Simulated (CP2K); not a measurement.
**SiO2 in CP2K: the effect of functional**

SiO2:

```
Si O
1.0
     4.23317    0.00000    0.00000
     0.00000    4.23317    0.00000
     0.00000    0.00000    2.69349
Si O
2 4
Direct
  0.00000 0.00000 0.00000
  0.50000 0.50000 0.50000
  0.80684 0.19316 0.50000
  0.30684 0.30684 0.00000
  0.19316 0.80684 0.50000
  0.69316 0.69316 0.00000
```

The cell comes from a database or a generator and needn't be the stable form of this composition.

Alike in all runs:

| Quantity | Value |
| --- | --- |
| Program | CP2K 2026.2 |
| Task | band structure |
| Potentials or basis | POTENTIAL_UZH Si GTH-PBE-q4, O GTH-PBE-q6; DZVP-MOLOPT-PBE-GTH basis |
| Density cutoff | 11565 eV |
| k mesh | 6 × 6 × 10 |
| Occupations | fermi-dirac, width 0.05 eV |
| Spin | no spin polarisation |

Task: One run gave: gap on the mesh 4.87 eV; pressure -4.4 GPa; largest force 0.02 eV/Å. Which functional did it use?
A. BLYP
B. LDA
C. PBEsol
D. TPSS
E. PBE

Result: B.

| functional | gap on the mesh (eV) | pressure (GPa) | largest force (eV/Å) |
| --- | --- | --- | --- |
| PBE | 4.92 | 0.7 | 0.07 |
| LDA | 4.87 | -4.4 | 0.02 |
| PBEsol | 4.86 | -2.4 | 0.03 |
| AM05 | 4.84 | -1.8 | 0.06 |
| PW91 | 4.96 | 0.1 | 0.10 |
| BLYP | 5.15 | 4.6 | 2.06 |
| TPSS | 5.30 | -2.8 | 0.10 |

Caveats: the basis of atomic orbitals isn't converged, which shifts pressures, moduli and gaps; the potentials were made for another functional, which shifts forces and pressure (some runs).

Wall-clock times with 6 atoms in the input: LDA band structure, 44 s; PBEsol band structure, 45 s; PBE band structure, 45 s; AM05 band structure, 45 s; PW91 band structure, 47 s; BLYP band structure, 67 s; TPSS band structure, 1.7 min. They ran on one thread of Arm Neoverse V1. Launch command: `OMP_NUM_THREADS=1 cp2k.psmp -i sio2_bands.inp -o sio2_bands.out`. Each time covers all that its run computed. The hosts were shared, so the times are rough.
